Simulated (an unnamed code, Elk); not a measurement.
Files that Elk wrote for In, in atomic units. Method: Elk 11.2.3 with local patches, DFT, PBE, all-electron APW+lo, Dirac cores, scalar-relativistic bands.

```
CELL_PARAMETERS angstrom
1.66964 0.96397 8.20746
-1.66964 0.96397 8.20746
0.00000 -1.92793 8.20746
ATOMIC_POSITIONS crystal
In 0.00000 0.00000 0.00000
In 0.77801 0.77801 0.77801
In 0.22199 0.22199 0.22199
```

The cell is the one relaxed in the Materials Project (mp-1184502), not relaxed further here; entries there can be hypothetical.

Sampling and basis: a Γ-centred 11×11×11 k mesh, Fermi–Dirac smearing of 0.0272 eV, R·Kmax = 8 on the mean sphere radius, lmax = 10, no spin polarisation; the unnamed code's LAPW agrees with Elk's plain run of this crystal in finding no gap (where the two part, Elk's levels and gaps are left out).

LINENGY.OUT

```
Species : 1 (In), atom : 1
 APW functions :
  l = 0, energy derivative = 0 :   0.1500000000    
  l = 1, energy derivative = 0 :   0.1500000000    
  l = 2, energy derivative = 0 :   0.1500000000    
  l = 3, energy derivative = 0 :   0.1500000000    
  l = 4, energy derivative = 0 :   0.1500000000    
  l = 5, energy derivative = 0 :   0.1500000000    
  l = 6, energy derivative = 0 :   0.1500000000    
  l = 7, energy derivative = 0 :   0.1500000000    
  l = 8, energy derivative = 0 :   0.1500000000    
  l = 9, energy derivative = 0 :   0.1500000000    
  l = 10, energy derivative = 0 :   0.1500000000    
 local-orbital functions :
  l.o. = 1, l = 0, energy derivative = 0 :   0.1500000000    
  l.o. = 1, l = 0, energy derivative = 1 :   0.1500000000    
  l.o. = 2, l = 1, energy derivative = 0 :   0.1500000000    
  l.o. = 2, l = 1, energy derivative = 1 :   0.1500000000    
  l.o. = 3, l = 2, energy derivative = 0 :   0.1500000000    
  l.o. = 3, l = 2, energy derivative = 1 :   0.1500000000    
  l.o. = 4, l = 1, energy derivative = 0 :   0.1500000000    
  l.o. = 4, l = 1, energy derivative = 0 :   -2.502349285    
  l.o. = 5, l = 2, energy derivative = 0 :   0.1500000000    
  l.o. = 5, l = 2, energy derivative = 0 :  -0.3127560474    
Species : 1 (In), atom : 2
 APW functions :
  l = 0, energy derivative = 0 :   0.1500000000    
  l = 1, energy derivative = 0 :   0.1500000000    
  l = 2, energy derivative = 0 :   0.1500000000    
  l = 3, energy derivative = 0 :   0.1500000000    
  l = 4, energy derivative = 0 :   0.1500000000    
  l = 5, energy derivative = 0 :   0.1500000000    
  l = 6, energy derivative = 0 :   0.1500000000    
  l = 7, energy derivative = 0 :   0.1500000000    
  l = 8, energy derivative = 0 :   0.1500000000    
  l = 9, energy derivative = 0 :   0.1500000000    
  l = 10, energy derivative = 0 :   0.1500000000    
 local-orbital functions :
  l.o. = 1, l = 0, energy derivative = 0 :   0.1500000000    
  l.o. = 1, l = 0, energy derivative = 1 :   0.1500000000    
  l.o. = 2, l = 1, energy derivative = 0 :   0.1500000000    
  l.o. = 2, l = 1, energy derivative = 1 :   0.1500000000    
  l.o. = 3, l = 2, energy derivative = 0 :   0.1500000000    
  l.o. = 3, l = 2, energy derivative = 1 :   0.1500000000    
  l.o. = 4, l = 1, energy derivative = 0 :   0.1500000000    
  l.o. = 4, l = 1, energy derivative = 0 :   -2.502002596    
  l.o. = 5, l = 2, energy derivative = 0 :   0.1500000000    
  l.o. = 5, l = 2, energy derivative = 0 :  -0.3123878227    
Species : 1 (In), atom : 3
 APW functions :
  l = 0, energy derivative = 0 :   0.1500000000    
  l = 1, energy derivative = 0 :   0.1500000000    
  l = 2, energy derivative = 0 :   0.1500000000    
  l = 3, energy derivative = 0 :   0.1500000000    
  l = 4, energy derivative = 0 :   0.1500000000    
  l = 5, energy derivative = 0 :   0.1500000000    
  l = 6, energy derivative = 0 :   0.1500000000    
  l = 7, energy derivative = 0 :   0.1500000000    
  l = 8, energy derivative = 0 :   0.1500000000    
  l = 9, energy derivative = 0 :   0.1500000000    
  l = 10, energy derivative = 0 :   0.1500000000    
 local-orbital functions :
  l.o. = 1, l = 0, energy derivative = 0 :   0.1500000000    
  l.o. = 1, l = 0, energy derivative = 1 :   0.1500000000    
  l.o. = 2, l = 1, energy derivative = 0 :   0.1500000000    
  l.o. = 2, l = 1, energy derivative = 1 :   0.1500000000    
  l.o. = 3, l = 2, energy derivative = 0 :   0.1500000000    
  l.o. = 3, l = 2, energy derivative = 1 :   0.1500000000    
  l.o. = 4, l = 1, energy derivative = 0 :   0.1500000000    
  l.o. = 4, l = 1, energy derivative = 0 :   -2.502002596    
  l.o. = 5, l = 2, energy derivative = 0 :   0.1500000000    
  l.o. = 5, l = 2, energy derivative = 0 :  -0.3123878227
```

EVALCORE.OUT

```
Species :    1 (In), atom :    1
 n =  1, l =  0, k =  1 :   -1018.965262    
 n =  2, l =  0, k =  1 :   -152.2214532    
 n =  2, l =  1, k =  1 :   -141.9277529    
 n =  2, l =  1, k =  2 :   -134.1777023    
 n =  3, l =  0, k =  1 :   -28.59246267    
 n =  3, l =  1, k =  1 :   -24.43915049    
 n =  3, l =  1, k =  2 :   -23.03915179    
 n =  3, l =  2, k =  2 :   -15.69597490    
 n =  3, l =  2, k =  3 :   -15.40912860    
 n =  4, l =  0, k =  1 :   -4.028506104    
Species :    1 (In), atom :    2
 n =  1, l =  0, k =  1 :   -1018.964908    
 n =  2, l =  0, k =  1 :   -152.2211162    
 n =  2, l =  1, k =  1 :   -141.9274125    
 n =  2, l =  1, k =  2 :   -134.1773627    
 n =  3, l =  0, k =  1 :   -28.59212924    
 n =  3, l =  1, k =  1 :   -24.43881679    
 n =  3, l =  1, k =  2 :   -23.03881808    
 n =  3, l =  2, k =  2 :   -15.69564218    
 n =  3, l =  2, k =  3 :   -15.40879588    
 n =  4, l =  0, k =  1 :   -4.028165527    
Species :    1 (In), atom :    3
 n =  1, l =  0, k =  1 :   -1018.964908    
 n =  2, l =  0, k =  1 :   -152.2211162    
 n =  2, l =  1, k =  1 :   -141.9274125    
 n =  2, l =  1, k =  2 :   -134.1773627    
 n =  3, l =  0, k =  1 :   -28.59212924    
 n =  3, l =  1, k =  1 :   -24.43881679    
 n =  3, l =  1, k =  2 :   -23.03881808    
 n =  3, l =  2, k =  2 :   -15.69564218    
 n =  3, l =  2, k =  3 :   -15.40879588    
 n =  4, l =  0, k =  1 :   -4.028165527
```

(1) The reference level, the Fermi level, lies at 0.21541 Ha. How far below it, in eV, is the 1s level of the first atom?

Results:

(1) 27733.3 eV.

Wall-clock times with 3 atoms in the input: unnamed code, 2.3 min on one thread of AMD EPYC 7B13 (Zen 3). The hosts were shared, so the times are rough. The unnamed code was a development build.
